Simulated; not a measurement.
## VAu₄

Computed with an electronic-structure code (plane waves, PAW, 420 eV cutoff): PBE, scalar-relativistic, collinear spin, Γ-centred 8×8×4 mesh, 0.05 eV Gaussian smearing. The datasets are the program's generated set soft_2.

```
CELL_PARAMETERS angstrom
0.00000 6.52653 0.00000
6.52653 0.00000 0.00000
6.52653 6.52653 -4.05043
ATOMIC_POSITIONS crystal
Au 0.39545 0.20480 0.00000
Au 0.60455 0.79520 0.50000
Au 0.79520 0.39545 0.50000
Au 0.20480 0.60455 0.00000
V 0.00000 0.00000 0.00000
Au 0.39545 0.20480 0.50000
Au 0.60455 0.79520 0.00000
Au 0.79520 0.39545 0.00000
Au 0.20480 0.60455 0.50000
V 0.00000 0.00000 0.50000
```

The chain of runs began from a structure of the Materials Project database, expanded in volume; all values here are this work's own. Such entries can be computed or ordered models and not known phases.

Magnetic state: antiferromagnetic, site spin moments V 2.21, -2.21 μB.

Problem. Which orbitals carry the states at the Fermi level, and how many states are there?

Solution. Within 0.1 eV of it: V 3d 78 %, Au 5d 14 % (shares among the projected shells). The density of states at the Fermi level is about 9.2 states/eV per cell, averaged over 0.3 eV.

Density of states (tetrahedra, averaged over 0.3 eV; states/eV per cell of 10 atoms; energy in eV from the Fermi level; projections on Löwdin-orthogonalised atomic orbitals, summed over sites):

| E | total | Au 5d up | Au 5d down | Au 6s | V 3d down | V 3d up |
| --- | --- | --- | --- | --- | --- | --- |
| -6.70 | 10.5 | 3.5 | 3.5 | 2.9 | 0.1 | 0.1 |
| -6.40 | 15.6 | 6.4 | 6.4 | 1.9 | 0.2 | 0.2 |
| -6.10 | 22.0 | 9.5 | 9.5 | 1.8 | 0.3 | 0.3 |
| -5.80 | 17.7 | 8.0 | 8.0 | 0.9 | 0.2 | 0.2 |
| -5.50 | 17.0 | 7.8 | 7.8 | 0.6 | 0.2 | 0.2 |
| -5.20 | 18.6 | 8.7 | 8.7 | 0.5 | 0.2 | 0.2 |
| -4.90 | 17.7 | 8.2 | 8.2 | 0.5 | 0.1 | 0.1 |
| -4.60 | 23.4 | 10.9 | 10.9 | 0.7 | 0.2 | 0.2 |
| -4.30 | 19.6 | 9.0 | 9.0 | 0.7 | 0.2 | 0.2 |
| -4.00 | 18.7 | 8.5 | 8.5 | 0.6 | 0.3 | 0.3 |
| -3.70 | 19.0 | 8.6 | 8.6 | 0.7 | 0.3 | 0.3 |
| -3.40 | 22.0 | 10.2 | 10.2 | 0.7 | 0.3 | 0.3 |
| -3.10 | 15.6 | 7.1 | 7.1 | 0.5 | 0.3 | 0.3 |
| -2.80 | 14.2 | 6.5 | 6.5 | 0.4 | 0.2 | 0.2 |
| -2.50 | 12.9 | 6.0 | 6.0 | 0.4 | 0.1 | 0.1 |
| -2.20 | 6.7 | 2.7 | 2.7 | 0.8 | 0.2 | 0.2 |
| -1.90 | 6.1 | 1.8 | 1.8 | 1.5 | 0.4 | 0.4 |
| -1.60 | 5.8 | 1.2 | 1.2 | 1.5 | 0.7 | 0.7 |
| -1.30 | 4.4 | 0.6 | 0.6 | 1.0 | 0.9 | 0.9 |
| -1.00 | 5.7 | 0.5 | 0.5 | 0.8 | 1.3 | 1.3 |
| -0.70 | 5.8 | 0.5 | 0.5 | 0.5 | 1.7 | 1.7 |
| -0.40 | 4.3 | 0.3 | 0.3 | 0.2 | 1.5 | 1.5 |
| -0.10 | 9.4 | 0.6 | 0.6 | 0.4 | 3.6 | 3.6 |
| 0.20 | 6.2 | 0.4 | 0.4 | 0.5 | 2.1 | 2.1 |
| 0.50 | 6.3 | 0.4 | 0.4 | 0.9 | 1.7 | 1.7 |
| 0.80 | 5.7 | 0.4 | 0.4 | 0.9 | 1.5 | 1.5 |
| 1.10 | 6.8 | 0.4 | 0.4 | 0.8 | 1.9 | 1.9 |
| 1.40 | 7.2 | 0.4 | 0.4 | 0.8 | 2.2 | 2.2 |
| 1.70 | 9.3 | 0.4 | 0.4 | 1.2 | 3.0 | 3.0 |
| 2.00 | 7.3 | 0.3 | 0.3 | 1.1 | 2.2 | 2.2 |
| 2.30 | 5.6 | 0.2 | 0.2 | 1.0 | 1.5 | 1.5 |
| 2.60 | 3.1 | 0.1 | 0.1 | 0.7 | 0.6 | 0.6 |
| 2.90 | 2.5 | 0.1 | 0.1 | 0.7 | 0.4 | 0.4 |
| 3.20 | 3.6 | 0.1 | 0.1 | 1.2 | 0.4 | 0.4 |
| 3.50 | 3.5 | 0.1 | 0.1 | 1.3 | 0.4 | 0.4 |
| 3.80 | 3.8 | 0.1 | 0.1 | 1.4 | 0.3 | 0.3 |
| 4.10 | 4.0 | 0.1 | 0.1 | 1.2 | 0.3 | 0.3 |

For elements this heavy, spin–orbit coupling would shift levels and gaps; it isn't included here. The run wasn't fully tested for a lower electronic state. Site moments are of spin, integrated over atomic spheres.

The run behind this (10 atoms in its input, 2 SCF iterations) took 3 min of wall time on 4 threads of Arm Neoverse V2, with a peak memory of 3.6 GiB. The command was `dft run input.yaml --threads 4 --pin off --max-ram 7168MiB --backend cpu --events-out ev --progress --plain --runs-dir out`. The host was shared, and the program was a development build.
